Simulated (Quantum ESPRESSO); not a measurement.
# TaRu (Pm-3m) in Quantum ESPRESSO: equation of state

Aim: energy against volume of TaRu in PBEsol, for its equilibrium volume and stiffness.

Everything below comes from runs of Quantum ESPRESSO 7.5. Logs are shortened: lines on timing, memory, paths and dates and some standing lists are left out, and cuts for length are marked.

### 1 The crystal as given

Symmetry: Pm-3m, No. 221, cubic system. The conventional cell has a = 3.187 Å, b = 3.187 Å, c = 3.187 Å, α = 90.00°, β = 90.00°, γ = 90.00°. Around Ta (site symmetry m-3m) lie 8 Ru at 2.76 Å. Ru (site symmetry m-3m) is surrounded by 8 Ta at 2.76 Å.

### 2 Single point, PBEsol, 15.21 Å³/atom

File pw.in:

```
&CONTROL
  calculation = 'scf'
  prefix = 'pwscf'
  outdir = './tmp'
  pseudo_dir = './pseudo'
  tprnfor = .true.
  tstress = .true.
  disk_io = 'nowf'
/
&SYSTEM
  ibrav = 0
  nat = 2
  ntyp = 2
  ecutwfc = 56
  ecutrho = 448
  nbnd = 22
  occupations = 'smearing'
  smearing = 'fd'
  degauss = 0.00367493
/
&ELECTRONS
  conv_thr = 4d-10
  electron_maxstep = 120
  mixing_beta = 0.5
/
ATOMIC_SPECIES
Ta   180.9479 ta_pbesol_v1.uspp.F.UPF
Ru   101.0700 ru_pbesol_v1.2.uspp.F.UPF
CELL_PARAMETERS angstrom
   3.1219409285    0.0000000000    0.0000000000
   0.0000000000    3.1219409285    0.0000000000
   0.0000000000    0.0000000000    3.1219409285
ATOMIC_POSITIONS crystal
Ta     0.5000000000    0.5000000000    0.5000000000
Ru     0.0000000000    0.0000000000    0.0000000000
K_POINTS automatic
8 8 8 0 0 0
```

Potentials or basis: GBRV 1.5 PBEsol.

Started as:

```sh
$ OMP_NUM_THREADS=1 mpirun -n 2 pw.x -nk 2 -in pw.in > pw.out
```

pw.out:

```text
This program is part of the open-source Quantum ESPRESSO suite
     for quantum simulation of materials; please cite
[... 6 lines left out ...]
     using ibrav=0 with symmetry is DISCOURAGED, use correct ibrav instead

     K-points division:     npool     =       2
     Subspace diagonalization in iterative solution of the eigenvalue problem:
     a serial algorithm will be used

     G-vector sticks info
     --------------------
     sticks:   dense  smooth     PW     G-vecs:    dense   smooth      PW
     Sum        1237     621    193                32795    11633    2103

     Using Slab Decomposition

     bravais-lattice index     =            0
     lattice parameter (alat)  =       5.8996  a.u.
     unit-cell volume          =     205.3386 (a.u.)^3
     number of atoms/cell      =            2
     number of atomic types    =            2
     number of electrons       =        29.00
     number of Kohn-Sham states=           22
     kinetic-energy cutoff     =      56.0000  Ry
     charge density cutoff     =     448.0000  Ry
     scf convergence threshold =      4.0E-10
     mixing beta               =       0.5000
     number of iterations used =            8  plain     mixing
     Exchange-correlation= SLA  PW   PSX  PSC
                           (   1   4  10   8   0   0   0)

     celldm(1)=   5.899613  celldm(2)=   0.000000  celldm(3)=   0.000000
     celldm(4)=   0.000000  celldm(5)=   0.000000  celldm(6)=   0.000000

     crystal axes: (cart. coord. in units of alat)
               a(1) = (   1.000000   0.000000   0.000000 )
               a(2) = (   0.000000   1.000000   0.000000 )
               a(3) = (   0.000000   0.000000   1.000000 )

     reciprocal axes: (cart. coord. in units 2 pi/alat)
               b(1) = (  1.000000  0.000000  0.000000 )
               b(2) = (  0.000000  1.000000  0.000000 )
               b(3) = (  0.000000  0.000000  1.000000 )

     PseudoPot. # 1 for Ta read from file:
     ta_pbesol_v1.uspp.F.UPF
     Pseudo is Ultrasoft + core correction, Zval = 13.0
     Generated by new atomic code, or converted to UPF format
     Using radial grid of  921 points,  7 beta functions with:
                l(1) =   0
                l(2) =   0
                l(3) =   1
                l(4) =   1
                l(5) =   2
                l(6) =   2
                l(7) =   3
     Q(r) pseudized with  6 coefficients,  rinner =    1.300   1.300   1.300
                                                       1.300   1.300   1.300
                                                       1.300

     PseudoPot. # 2 for Ru read from file:
     ru_pbesol_v1.2.uspp.F.UPF
     Pseudo is Ultrasoft + core correction, Zval = 16.0
     Generated by new atomic code, or converted to UPF format
     Using radial grid of  967 points,  6 beta functions with:
                l(1) =   0
                l(2) =   0
                l(3) =   1
                l(4) =   1
                l(5) =   2
                l(6) =   2
     Q(r) pseudized with  8 coefficients,  rinner =    1.300   1.300   1.300
                                                       1.300   1.300

     atomic species   valence    mass     pseudopotential
     Ta               13.00   180.94790     Ta( 1.00)
     Ru               16.00   101.07000     Ru( 1.00)

     48 Sym. Ops., with inversion, found

   Cartesian axes

     site n.     atom                  positions (alat units)
         1        Ta     tau(   1) = (   0.5000000   0.5000000   0.5000000  )
         2        Ru     tau(   2) = (   0.0000000   0.0000000   0.0000000  )

     number of k points=    35  Fermi-Dirac smearing, width (Ry)=  0.0037
                       cart. coord. in units 2pi/alat
        k(    1) = (   0.0000000   0.0000000   0.0000000), wk =   0.0039062
        k(    2) = (   0.0000000   0.0000000   0.1250000), wk =   0.0234375
        k(    3) = (   0.0000000   0.0000000   0.2500000), wk =   0.0234375
        k(    4) = (   0.0000000   0.0000000   0.3750000), wk =   0.0234375
        k(    5) = (   0.0000000   0.0000000  -0.5000000), wk =   0.0117188
        k(    6) = (   0.0000000   0.1250000   0.1250000), wk =   0.0468750
[... 27 lines left out ...]
        k(   34) = (   0.3750000  -0.5000000  -0.5000000), wk =   0.0234375
        k(   35) = (  -0.5000000  -0.5000000  -0.5000000), wk =   0.0039062

     Dense  grid:    32795 G-vectors     FFT dimensions: (  40,  40,  40)

     Smooth grid:    11633 G-vectors     FFT dimensions: (  30,  30,  30)

     Initial potential from superposition of free atoms

     starting charge      27.9990, renormalised to      29.0000

     negative rho (up, down):  1.675E-01 0.000E+00
     Starting wfcs are   26 randomized atomic wfcs

     Self-consistent Calculation

     iteration #  1     ecut=    56.00 Ry     beta= 0.50
     Davidson diagonalization with overlap
     ethr =  1.00E-02,  avg # of iterations =  2.9

     negative rho (up, down):  1.684E-01 0.000E+00

     total energy              =    -335.67930690 Ry
     estimated scf accuracy    <       1.01963840 Ry

     iteration #  2     ecut=    56.00 Ry     beta= 0.50
     Davidson diagonalization with overlap
     ethr =  3.52E-03,  avg # of iterations =  2.0

     negative rho (up, down):  1.673E-01 0.000E+00

     total energy              =    -335.68816139 Ry
     estimated scf accuracy    <       2.49876199 Ry
[... 64 lines left out ...]
     iteration # 10     ecut=    56.00 Ry     beta= 0.50
     Davidson diagonalization with overlap
     ethr =  5.99E-12,  avg # of iterations =  1.9

     negative rho (up, down):  1.695E-01 0.000E+00

     total energy              =    -336.03916131 Ry
     estimated scf accuracy    <          1.0E-09 Ry

     iteration # 11     ecut=    56.00 Ry     beta= 0.50
     Davidson diagonalization with overlap
     ethr =  3.49E-12,  avg # of iterations =  1.0

     negative rho (up, down):  1.695E-01 0.000E+00

     End of self-consistent calculation

          k = 0.0000 0.0000 0.0000 (  1419 PWs)   bands (ev):

   -50.6333 -45.9623 -20.6384 -20.6384 -20.6384 -12.2934 -12.2934 -12.2934
    13.4371  16.2542  16.2542  20.0576  20.0576  20.0576  23.6359  23.6359
    26.9348  26.9348  26.9348  30.8889  30.8889  30.8889

          k = 0.0000 0.0000 0.1250 (  1430 PWs)   bands (ev):

   -50.6315 -45.9608 -20.6551 -20.6349 -20.6349 -12.3544 -12.2940 -12.2940
    13.8023  16.4359  16.5386  20.0272  20.0272  20.1776  23.2013  23.7865
    25.8346  25.8346  26.6725  29.8670  32.3641  32.3641

          k = 0.0000 0.0000 0.2500 (  1438 PWs)   bands (ev):

   -50.6271 -45.9571 -20.6951 -20.6264 -20.6264 -12.4991 -12.2954 -12.2954
    14.8068  16.9659  17.2325  19.9896  19.9896  20.5035  22.1125  24.0705
    24.2023  24.2023  26.0195  28.0687  35.0921  35.0921
[... 55 lines left out ...]
          k = 0.0000 0.3750 0.3750 (  1450 PWs)   bands (ev):

   -50.6147 -45.9394 -20.7521 -20.7416 -20.6048 -12.5746 -12.5481 -12.2688
    16.1932  16.7094  18.4651  18.8660  20.4068  21.1606  22.7968  23.6299
    23.8678  25.8825  27.1656  27.8761  32.7107  35.5439

          k = 0.0000 0.3750-0.5000 (  1448 PWs)   bands (ev):

   -50.6134 -45.9370 -20.7686 -20.7490 -20.6026 -12.6053 -12.5480 -12.2640
    16.1685  16.4726  18.4399  18.4645  20.9981  22.1585  22.5595  23.8065
    24.0992  26.6725  26.9763  27.2533  32.5668  34.8481

          k = 0.0000-0.5000-0.5000 (  1452 PWs)   bands (ev):

   -50.6120 -45.9345 -20.7717 -20.7717 -20.6005 -12.5895 -12.5895 -12.2582
    15.9928  16.2669  18.2304  18.2304  22.2193  22.7042  23.2180  23.2180
    24.3064  26.9420  27.2481  27.2481  32.0817  34.3770

          k = 0.1250 0.1250 0.1250 (  1445 PWs)   bands (ev):

   -50.6281 -45.9573 -20.6540 -20.6540 -20.6420 -12.3708 -12.3399 -12.3399
    14.4733  16.9326  16.9326  19.6738  19.6738  20.6554  23.4161  23.4161
    23.7183  25.8405  25.8405  32.1185  32.1185  32.1941

          k = 0.1250 0.1250 0.2500 (  1452 PWs)   bands (ev):

   -50.6241 -45.9529 -20.6953 -20.6448 -20.6417 -12.4874 -12.3441 -12.3426
    15.3463  17.3594  17.6135  19.4260  19.4899  20.4402  22.7735  23.3270
    23.8896  24.2782  25.9558  30.1077  33.4500  34.6908

          k = 0.1250 0.1250 0.3750 (  1451 PWs)   bands (ev):
[... 29 lines left out ...]
          k = 0.1250 0.3750 0.3750 (  1461 PWs)   bands (ev):

   -50.6134 -45.9370 -20.7466 -20.7387 -20.6251 -12.5727 -12.5525 -12.3211
    16.5487  17.0090  18.4266  18.7166  20.3036  20.7084  22.8514  23.6384
    23.8783  26.3226  26.6109  29.3221  32.4986  35.2785

          k = 0.1250 0.3750-0.5000 (  1454 PWs)   bands (ev):

   -50.6121 -45.9346 -20.7641 -20.7438 -20.6225 -12.6074 -12.5519 -12.3172
    16.5030  16.7920  18.4019  18.4159  20.8194  21.6805  22.6059  23.4757
    24.0664  26.5967  27.6764  28.2888  32.4593  34.6297

          k = 0.1250-0.5000-0.5000 (  1452 PWs)   bands (ev):

   -50.6108 -45.9321 -20.7659 -20.7659 -20.6199 -12.5947 -12.5947 -12.3134
    16.3490  16.6023  18.2197  18.2197  22.2320  22.4657  22.4657  22.7283
    24.5355  26.9708  28.1476  28.1476  31.8138  34.1949

          k = 0.2500 0.2500 0.2500 (  1457 PWs)   bands (ev):

   -50.6170 -45.9424 -20.6891 -20.6891 -20.6833 -12.4673 -12.4543 -12.4543
    16.8012  18.4460  18.4460  18.7273  18.8035  18.8035  23.6300  23.6300
    24.6042  24.6042  25.2083  32.1516  33.2772  33.2772

          k = 0.2500 0.2500 0.3750 (  1458 PWs)   bands (ev):

   -50.6135 -45.9370 -20.7363 -20.6864 -20.6779 -12.5771 -12.4606 -12.4375
    17.2609  17.9760  18.5525  18.6681  19.0153  19.5558  23.2648  23.3417
    23.9444  25.5992  26.6433  30.8731  32.7221  35.2029

          k = 0.2500 0.2500-0.5000 (  1456 PWs)   bands (ev):

   -50.6121 -45.9347 -20.7565 -20.6870 -20.6733 -12.6252 -12.4632 -12.4272
    17.2591  17.7125  18.5847  18.6291  19.4314  20.2171  22.7773  23.0546
    23.7856  26.2387  28.1435  28.9340  33.4663  34.3456

          k = 0.2500 0.3750 0.3750 (  1463 PWs)   bands (ev):

   -50.6103 -45.9312 -20.7335 -20.7318 -20.6737 -12.5683 -12.5631 -12.4449
    17.3660  17.7438  18.3806  18.6755  19.7469  19.9594  22.9812  23.1396
    24.7111  25.9526  27.9308  31.2297  32.0705  34.1540

          k = 0.2500 0.3750-0.5000 (  1460 PWs)   bands (ev):

   -50.6090 -45.9287 -20.7532 -20.7314 -20.6702 -12.6125 -12.5617 -12.4434
    17.2781  17.5932  18.4235  18.4531  20.2019  20.7208  22.5885  22.9435
    24.8499  26.5448  29.3919  29.5899  32.3793  32.9049

          k = 0.2500-0.5000-0.5000 (  1452 PWs)   bands (ev):

   -50.6077 -45.9262 -20.7519 -20.7519 -20.6666 -12.6073 -12.6073 -12.4446
    17.2537  17.5284  18.2467  18.2467  21.1572  21.1572  22.2630  22.7320
    25.2401  27.0412  29.8748  29.8748  31.2003  32.2978

          k = 0.3750 0.3750 0.3750 (  1451 PWs)   bands (ev):

   -50.6071 -45.9253 -20.7265 -20.7203 -20.7203 -12.5737 -12.5737 -12.5565
    17.7078  18.4546  18.4546  19.1660  19.4310  19.4310  22.8029  22.8029
    25.9292  25.9292  29.0621  31.6819  32.9849  33.0700

          k = 0.3750 0.3750-0.5000 (  1452 PWs)   bands (ev):

   -50.6058 -45.9228 -20.7423 -20.7216 -20.7148 -12.6178 -12.5782 -12.5602
    17.8859  18.1318  18.6081  19.0755  19.5305  20.0549  22.4557  22.7071
    25.9487  26.7041  30.2135  30.8814  31.3117  32.8705

          k = 0.3750-0.5000-0.5000 (  1440 PWs)   bands (ev):

   -50.6045 -45.9204 -20.7378 -20.7378 -20.7129 -12.6200 -12.6200 -12.5729
    18.2277  18.4222  18.4222  18.7445  20.0200  20.0200  22.2941  22.5465
    26.3705  27.1130  30.6060  30.7041  31.5823  31.5823

          k =-0.5000-0.5000-0.5000 (  1472 PWs)   bands (ev):

   -50.6033 -45.9180 -20.7320 -20.7320 -20.7320 -12.6253 -12.6253 -12.6253
    18.6526  18.6526  18.6526  19.4422  19.4422  19.4422  22.3071  22.3071
    27.1432  27.1432  29.9262  30.7719  32.4521  32.4521

     the Fermi energy is    22.5936 ev

!    total energy              =    -336.03916131 Ry
     estimated scf accuracy    <          1.3E-12 Ry
     smearing contrib. (-TS)   =      -0.00183663 Ry
     internal energy E=F+TS    =    -336.03732468 Ry

     The total energy is F=E-TS. E is the sum of the following terms:
     one-electron contribution =     -51.82088095 Ry
     hartree contribution      =      44.61855377 Ry
     xc contribution           =     -67.89301611 Ry
     ewald contribution        =    -260.94198139 Ry

     convergence has been achieved in  11 iterations

     negative rho (up, down):  1.695E-01 0.000E+00

     Forces acting on atoms (cartesian axes, Ry/au):

     atom    1 type  1   force =     0.00000000    0.00000000    0.00000000
     atom    2 type  2   force =     0.00000000    0.00000000    0.00000000

     Total force =     0.000000     Total SCF correction =     0.000000

     Computing stress (Cartesian axis) and pressure

     negative rho (up, down):  1.695E-01 0.000E+00
          total   stress  (Ry/bohr**3)                   (kbar)     P=       49.69
   0.00033778   0.00000000   0.00000000           49.69        0.00        0.00
   0.00000000   0.00033778   0.00000000            0.00       49.69        0.00
   0.00000000   0.00000000   0.00033778            0.00        0.00       49.69

=------------------------------------------------------------------------------=
   JOB DONE.
=------------------------------------------------------------------------------=
```

It took 13 s on 2 MPI ranks of Arm Neoverse V2, shared host; peak memory 0.32 GiB.

Results:

```
Free energy            : -4572.0457 eV
Pressure               : 5.0 GPa
Band gap on the k mesh : none (metal or under the smearing width)
```

### 3 Single point, PBEsol, 15.54 Å³/atom

Edit pw.in of step 2 so:

```diff
@@ -29,5 +29,5 @@
 CELL_PARAMETERS angstrom
-   3.1219409285    0.0000000000    0.0000000000
-   0.0000000000    3.1219409285    0.0000000000
-   0.0000000000    0.0000000000    3.1219409285
+   3.1439271524    0.0000000000    0.0000000000
+   0.0000000000    3.1439271524    0.0000000000
+   0.0000000000    0.0000000000    3.1439271524
 ATOMIC_POSITIONS crystal
```

Potentials or basis: GBRV 1.5 PBEsol.

Started as:

```sh
$ OMP_NUM_THREADS=1 mpirun -n 2 pw.x -nk 2 -in pw.in > pw.out
```

Wall time 13 s (2 MPI ranks of Arm Neoverse V2, shared host); peak memory 0.34 GiB.

Results (log left out):

* Free energy: -4572.0538 eV
* Pressure: -1.0 GPa
* Band gap on the k mesh: none (metal or under the smearing width)

### 4 Single point, PBEsol, 15.86 Å³/atom

Edit pw.in of step 3 so:

```diff
@@ -29,5 +29,5 @@
 CELL_PARAMETERS angstrom
-   3.1439271524    0.0000000000    0.0000000000
-   0.0000000000    3.1439271524    0.0000000000
-   0.0000000000    0.0000000000    3.1439271524
+   3.1656100938    0.0000000000    0.0000000000
+   0.0000000000    3.1656100938    0.0000000000
+   0.0000000000    0.0000000000    3.1656100938
 ATOMIC_POSITIONS crystal
```

Started as:

```sh
$ OMP_NUM_THREADS=1 mpirun -n 2 pw.x -nk 2 -in pw.in > pw.out
```

Run time: 14 s. Hardware: 2 MPI ranks of Arm Neoverse V2, shared host; peak memory 0.34 GiB.

The run converged. Its results:

- Free energy: -4572.0392 eV
- Pressure: -6.2 GPa
- Band gap on the k mesh: none (metal or under the smearing width)

### 5 Single point, PBEsol, 16.19 Å³/atom

Edit pw.in of step 4 so:

```diff
@@ -29,5 +29,5 @@
 CELL_PARAMETERS angstrom
-   3.1656100938    0.0000000000    0.0000000000
-   0.0000000000    3.1656100938    0.0000000000
-   0.0000000000    0.0000000000    3.1656100938
+   3.1870000000    0.0000000000    0.0000000000
+   0.0000000000    3.1870000000    0.0000000000
+   0.0000000000    0.0000000000    3.1870000000
 ATOMIC_POSITIONS crystal
```

Started as:

```sh
$ OMP_NUM_THREADS=1 mpirun -n 2 pw.x -nk 2 -in pw.in > pw.out
```

Run time: 14 s. Hardware: 2 MPI ranks of Arm Neoverse V2, shared host; peak memory 0.34 GiB.

It converged, with:

```
Free energy            : -4572.0043 eV
Pressure               : -11.0 GPa
Band gap on the k mesh : none (metal or under the smearing width)
```

### 6 Single point, PBEsol, 16.51 Å³/atom

Edit pw.in of step 5 so:

```diff
@@ -29,5 +29,5 @@
 CELL_PARAMETERS angstrom
-   3.1870000000    0.0000000000    0.0000000000
-   0.0000000000    3.1870000000    0.0000000000
-   0.0000000000    0.0000000000    3.1870000000
+   3.2081065754    0.0000000000    0.0000000000
+   0.0000000000    3.2081065754    0.0000000000
+   0.0000000000    0.0000000000    3.2081065754
 ATOMIC_POSITIONS crystal
```

Potentials or basis: GBRV 1.5 PBEsol.

Started as:

```sh
$ OMP_NUM_THREADS=1 mpirun -n 2 pw.x -nk 2 -in pw.in > pw.out
```

Wall time 14 s (2 MPI ranks of Arm Neoverse V2, shared host); peak memory 0.36 GiB.

The run converged. Its results:

| Item | Value |
| --- | --- |
| Free energy | -4571.9514 eV |
| Pressure | -15.2 GPa |
| Band gap on the k mesh | none (metal or under the smearing width) |

### 7 Single point, PBEsol, 16.83 Å³/atom

Edit pw.in of step 6 so:

```diff
@@ -29,5 +29,5 @@
 CELL_PARAMETERS angstrom
-   3.2081065754    0.0000000000    0.0000000000
-   0.0000000000    3.2081065754    0.0000000000
-   0.0000000000    0.0000000000    3.2081065754
+   3.2289390200    0.0000000000    0.0000000000
+   0.0000000000    3.2289390200    0.0000000000
+   0.0000000000    0.0000000000    3.2289390200
 ATOMIC_POSITIONS crystal
```

Started as:

```sh
$ OMP_NUM_THREADS=1 mpirun -n 2 pw.x -nk 2 -in pw.in > pw.out
```

It took 15 s on 2 MPI ranks of Arm Neoverse V2, shared host; peak memory 0.36 GiB.

It converged, with:

| Quantity | Value |
| --- | --- |
| Free energy | -4571.8822 eV |
| Pressure | -19.0 GPa |
| Band gap on the k mesh | none (metal or under the smearing width) |

### 8 Single point, PBEsol, 17.16 Å³/atom

Edit pw.in of step 7 so:

```diff
@@ -29,5 +29,5 @@
 CELL_PARAMETERS angstrom
-   3.2289390200    0.0000000000    0.0000000000
-   0.0000000000    3.2289390200    0.0000000000
-   0.0000000000    0.0000000000    3.2289390200
+   3.2495060651    0.0000000000    0.0000000000
+   0.0000000000    3.2495060651    0.0000000000
+   0.0000000000    0.0000000000    3.2495060651
 ATOMIC_POSITIONS crystal
```

Started as:

```sh
$ OMP_NUM_THREADS=1 mpirun -n 2 pw.x -nk 2 -in pw.in > pw.out
```

Run time: 15 s. Hardware: 2 MPI ranks of Arm Neoverse V2, shared host; peak memory 0.36 GiB.

Results (log left out):

| Quantity | Value |
| --- | --- |
| Free energy | -4571.7985 eV |
| Pressure | -22.4 GPa |
| Band gap on the k mesh | none (metal or under the smearing width) |

### 9 Equation of state, PBEsol

Potentials or basis: GBRV 1.5 PBEsol.

This step only gathers the single runs of the series.

Results:

| Quantity | Value |
| --- | --- |
| Equilibrium volume | 15.49 Å³/atom |
| Bulk modulus | 273 GPa |
| Pressure derivative of the bulk modulus | 4.4 |

Energy against volume, from the lowest point:
```tsv
volume (Å³/atom)	energy (meV/atom)
15.214	4.03
15.538	0.00
15.861	7.29
16.185	24.72
16.509	51.21
16.833	85.79
17.156	127.62
```

The run has no spin-orbit coupling, so splittings on Ta are missing.
